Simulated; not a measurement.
# SrTiO₃: what changed settings do

All trials start from this input:

```yaml
crystal:
  lattice:
    - [3.91270131, 0.0, 0.0]
    - [0.0, 3.91270131, 0.0]
    - [0.0, 0.0, 3.91270131]
  atoms:
    - { symbol: Sr, position: [0.0, 0.0, 0.0] }
    - { symbol: Ti, position: [0.5, 0.5, 0.5], spin: 1.0 }
    - { symbol: O, position: [0.5, 0.0, 0.5] }
    - { symbol: O, position: [0.5, 0.5, 0.0] }
    - { symbol: O, position: [0.0, 0.5, 0.5] }
basis:
  ecutwfc: 420
kpoints:
  mp_grid: { grid: [4, 4, 4] }
hamiltonian:
  xc: pbe
scf:
  occupations: { method: gaussian, width: 0.1 }
  lower_state_search: "off"
output:
  forces: true
  stress: true
  eigenvalues: true
  populations: true
magnetization:
  spin_polarized: true
```

Command:

```bash
dft run input.yaml --threads 1 --pin off --max-ram 1331MiB --backend cpu --events-out ev --progress --plain --runs-dir out
```

The run converges in 14 SCF iterations on 10 irreducible k-points: pressure 3.27 GPa, gap on the sampled k-points 1.86 eV, cell moment 0.00 μB. It warns that the starting moments were lost.

Settings here are deliberately varied, not converged. Each trial's input is given as a difference from the reference's; energies are extrapolated to zero smearing where there is one, and pressure is positive in compression.

Question: Trial 1:

```diff
 crystal:
   atoms:
-    - { symbol: Ti, position: [0.5, 0.5, 0.5], spin: 1.0 }
+    - { symbol: Ti, position: [0.5, 0.5, 0.5], spin: 2.0 }
 kpoints:
-  mp_grid: { grid: [4, 4, 4] }
+  mp_grid: { grid: [1, 1, 1] }
 hamiltonian:
+  hubbard:
+    sites: [{ species: O, l: f, u_eff: 5.0 }]
+    projectors: ortho-atomic
 scf:
-  occupations: { method: gaussian, width: 0.1 }
+  occupations: { method: cold }
+  max_iter: 77
+accuracy: medium
```

What happens?

Answer: The program refuses the input:

```text
Error: inconsistent input (hamiltonian.hubbard.sites[].l, hamiltonian.hubbard.sites[].shell): the file of O doesn't list 4f, and it can't be added: PBE doesn't bind the shell 4f of the free atom, whose level lies at +1.15 eV. Type an atom or ion with it (hamiltonian.pseudopotentials.projection_atoms), take another file or name another shell
```

Next try, with these keys changed back:

```diff
 hamiltonian:
-  hubbard:
-    sites: [{ species: O, l: f, u_eff: 5.0 }]
-    projectors: ortho-atomic
```

The run converges in 47 SCF iterations on 1 irreducible k-point: energy 3.72 eV per atom above the reference, pressure 54.99 GPa, cell moment 0.00 μB. It warns that the starting moments were lost; that the state wasn't tested for a lower one.

Question: Trial 2:

```diff
 crystal:
   atoms:
-    - { symbol: Ti, position: [0.5, 0.5, 0.5], spin: 1.0 }
+    - { symbol: Ti, position: [0.5, 0.5, 0.5] }
 basis:
-  ecutwfc: 420
+  ecutrho_ratio: 6
 kpoints:
-  mp_grid: { grid: [4, 4, 4] }
+  mp_grid: { grid: [1, 1, 1] }
 hamiltonian:
-  xc: pbe
+  xc: rpbe
 scf:
-  lower_state_search: "off"
+  mixing: { beta: 0.4 }
+  max_iter: 80
+  convergence: { dr2_threshold: "1e-8 eV" }
 output:
-  populations: true
+relax:
+  adjacent_minimum: "off"
+  f_tol: 0.02
+accuracy: medium
+elastic: {}
-magnetization:
-  spin_polarized: true
```

What does the program give?

Answer: The program refuses the input:

```text
Error: YAML parse error: relax, elastic: an input makes one kind of run: give each of these sections an input of its own (the manual's quickstart, § A run on a saved structure, says how one follows another)
```

Next try, with these keys changed back:

```diff
-relax:
-  adjacent_minimum: "off"
-  f_tol: 0.02
-elastic: {}
```

The run converges in 18 SCF iterations on 1 irreducible k-point: pressure 59.78 GPa. It warns that the SCF threshold is loose for the stress.

Question: Trial 3:

```diff
 crystal:
   atoms:
-    - { symbol: Ti, position: [0.5, 0.5, 0.5], spin: 1.0 }
+    - { symbol: Ti, position: [0.5, 0.5, 0.5] }
 kpoints:
-  mp_grid: { grid: [4, 4, 4] }
+  mp_grid: { grid: [2, 2, 2] }
 scf:
-  occupations: { method: gaussian, width: 0.1 }
-  lower_state_search: "off"
+  occupations: { method: gaussian, width: 0.12 }
+  max_iter: 30
+  convergence: { dr2_threshold: "1e-7 eV" }
 output:
-  populations: true
+relax:
+  adjacent_minimum: "off"
+  f_tol: 0.007
+  max_steps: 5
-magnetization:
-  spin_polarized: true
```

What does the program give?

Answer: The relaxation ends after 1 step and 7 SCF iterations, 0.00 meV per atom in free energy under its start, at 11.98 Å³/atom: energy 149 meV per atom above the reference, pressure 5.54 GPa, gap on the sampled k-points 1.49 eV. It warns that the SCF threshold is loose for the stress.

Question: Trial 4:

```diff
 crystal:
   atoms:
-    - { symbol: Ti, position: [0.5, 0.5, 0.5], spin: 1.0 }
+    - { symbol: Ti, position: [0.5, 0.5, 0.5] }
-basis:
-  ecutwfc: 420
+basis: {}
 kpoints:
-  mp_grid: { grid: [4, 4, 4] }
+  mp_grid: { grid: [2, 2, 2] }
 hamiltonian:
+  hubbard: { sites: [{ species: Ti, l: d, u: 6.0, j: 0.82 }] }
 scf:
-  lower_state_search: "off"
+  mixing: { algorithm: msr1, beta: 0.2, ndim: 20, q_tf: 0.53 }
+  initial_density: { chi_scale: 0, normalization: atom }
+  max_iter: 60
 output:
-  populations: true
-magnetization:
-  spin_polarized: true
```

What does the program give?

Answer: The run converges in 9 SCF iterations on 4 irreducible k-points: pressure 7.28 GPa, gap on the sampled k-points 2.13 eV. Under a U the state reached may not be the lowest.

Question: Trial 5:

```diff
 crystal:
   atoms:
-    - { symbol: Ti, position: [0.5, 0.5, 0.5], spin: 1.0 }
+    - { symbol: Ti, position: [0.5, 0.5, 0.5] }
-basis:
-  ecutwfc: 420
+basis: {}
 hamiltonian:
+  pseudopotentials: { kind: nc }
 scf:
-  occupations: { method: gaussian, width: 0.1 }
-  lower_state_search: "off"
+  occupations: { method: cold, width: "0.02 Ry" }
 output:
-  populations: true
-magnetization:
-  spin_polarized: true
```

How does this run end?

Answer: The run converges in 8 SCF iterations on 10 irreducible k-points: at 1240 eV, the cutoff that these potentials take when none is typed, pressure 3.16 GPa, gap on the sampled k-points 1.86 eV.

Question: Trial 6:

```diff
 crystal:
   atoms:
-    - { symbol: Ti, position: [0.5, 0.5, 0.5], spin: 1.0 }
+    - { symbol: Ti, position: [0.5, 0.5, 0.5] }
-basis:
-  ecutwfc: 420
+basis: {}
 hamiltonian:
+  dispersion: d3bjatm
 scf:
-  lower_state_search: "off"
 output:
-  populations: true
-magnetization:
-  spin_polarized: true
```

What happens?

Answer: The run converges in 6 SCF iterations on 10 irreducible k-points: pressure 0.17 GPa, gap on the sampled k-points 1.86 eV.

Timing: 9 of the runs behind this took 2 to 39 s of wall time each (median 4.5 s), on one thread (processor not recorded). For example: PBE relaxation, 2 s; RPBE single point, 2.5 s; PBE+D3(BJ)+ATM single point, 3.2 s; PBE+U single point, 4.5 s; PBE single point (3 runs), 4.9 to 7.9 s each. This isn't a like-for-like benchmark. The program was a development build.
